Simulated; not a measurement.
## Cs₂SiF₆: reading a single point

```xyz
9
Lattice="0.0000 4.4984 4.4984 4.4984 0.0000 4.4984 4.4984 4.4984 0.0000" Properties=species:S:1:pos:R:3 pbc="T T T"
Si    0.0000    0.0000    0.0000
Cs    2.2492    2.2492    2.2492
Cs    6.7476    6.7476    6.7476
F     1.8893    4.4984    4.4984
F     4.4984    1.8893    4.4984
F     7.1075    4.4984    4.4984
F     4.4984    7.1075    4.4984
F     4.4984    4.4984    1.8893
F     4.4984    4.4984    7.1075
```

The numbers come from plane-wave PAW DFT: r2SCAN, no spin polarisation, 500 eV, 5×5×5 Γ-centred k points, cold occupations (width 0.0133 eV). Nothing was relaxed.

Question: Is it stable against the elements?

Answer: -3.19 eV an atom against the elements' usual phases (free molecules for gases, crystals otherwise, with no correction for O₂ or N₂), so it is bound against them; other compounds may still compete. Relaxing would lower it.

Question: What is the character of the valence top and the conduction bottom?

Answer: Within 0.7 eV of the edges, the states project mainly on F p (97 %) below the gap and on Si s (36 %), F p (26 %) and Cs s (25 %) above it.

Question: Which atom feels the largest force, and which way?

Answer: The largest is on F5 (and as large on other atoms): 3.25 eV/Å, components (0.00, -3.25, 0.00). It makes 0° with the line to a nearest neighbour, Si1 at 1.89 Å, pointing towards it.

Question: Which element gives electrons and which takes them?

Answer: Bader charges in e: Cs +0.94, Si +3.24, F -0.85. In the mean Si gives up most and F takes most.

Question: Is there a gap, and of what kind?

Answer: The gap is 6.81 eV, direct at the points sampled. A semilocal functional usually gives too small a gap.

Question: What does the stress say?

Answer: The pressure is -10.6 GPa (compression positive), so with the atoms held at these fractions the cell would first shrink; the forces are large, so a full relaxation may end otherwise.

Origin: a database entry at a rescaled volume. Caveats: forces this large suggest misplaced atoms in the database entry; atoms or cell far from equilibrium.

Cost: the run behind this (9 atoms in its input) took 1.8 min (wall time) on one thread (processor not recorded). The command was `dft run input.yaml --threads 1 --pin off --max-ram 2560MiB --backend cpu --events-out ev --progress --plain --runs-dir out`. The program was a development build.
